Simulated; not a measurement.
# A point defect in AlGaN2

Theory: DFT PBE, scalar-relativistic, plane waves, PAW. Run with 420 eV cutoff, 4×4×4 k-mesh, Gaussian smearing of 0.01 eV, collinear spin in charge 0 alone.

Host crystal, relaxed:

```
Al Ga N
1.0
     3.17222    0.00000    0.00000
    -1.58611    2.74722    0.00000
     0.00000    0.00000    5.14278
Al Ga N
1 1 2
Direct
  0.00000 0.00000 0.99930
  0.66667 0.33333 0.49727
  0.66667 0.33333 0.11166
  0.00000 0.00000 0.62817
```

Supercell of 16 atoms, rows in host cell vectors: 0 0 -1; 0 -2 0; -2 0 0. Atoms relax at the host's cell, keeping the symmetry that the supercell leaves at the site. The cell is small, so energies carry finite-size errors of tenths of an eV. The host's Kohn–Sham gap is 2.69 eV. Atoms are taken from and returned to the elements' standard states. Charged cells are corrected for image charges with the computed static dielectric tensor (mean 9.7) and aligned with the host's potential at far atoms (alignment terms reach 0.14 eV; the program doubts the alignment in some charges, where it is up to 0.14 eV). No band-filling term is added, and the Fermi level counts from the host's valence band top.

The defect is an interstitial at (0.312, 0.625, 0.292) of the host cell.

```tsv
charge	E_f at the valence band top (eV)	over the neutral state (eV)	moment (μB)	largest move (Å)	atoms near the site
+1	0.97	-1.97	0.00	0.84	2 N at 1.44 Å, 1 Al at 1.74 Å
0	2.93	0.00	1.00	0.23	3 Ga at 2.01 Å, 3 N at 2.18 Å, 3 N at 2.41 Å
-1	4.65	1.72	0.00	0.37	3 Ga at 1.86 Å, 3 N at 2.33 Å, 3 N at 2.36 Å
```

Among the charges computed the stable one is +1 at the valence band top, changing to -1 at 1.84 eV. Other sites of the defect weren't tried.

Problem. Which element is it? Judge by the nearest distance in charge 0 and covalent radii.
A. In
B. Ag
C. H
D. Ir
E. Rb

Solution. C. The nearest neighbour is Ga at 2.01 Å, and the summed covalent radii with Ga are 2.67 Å for Ag, 1.53 Å for H, 2.64 Å for In, 2.63 Å for Ir, 3.42 Å for Rb, so H fits best. Bonds can miss such sums by a tenth of an ångström or more.

Timing: 8 of the runs behind this took 1.9 s to 1.8 min of wall time each (median 18 s), on 1 to 4 threads of Arm Neoverse V2 or Intel Xeon at 2.5 GHz (Skylake/Cascade Lake), where recorded. Among them: PBE single point (16 atoms), 8.1 s on 4 threads; PBE relaxation (3 runs, 17 atoms), 51 s to 1.8 min each on 4 threads. Launch command of the longest: `dft run input.yaml --threads 4 --pin off --max-ram 10240MiB --backend cpu --events-out ev --progress --plain --runs-dir out`. This isn't a like-for-like benchmark. Some machines were shared, and the program was a development build.
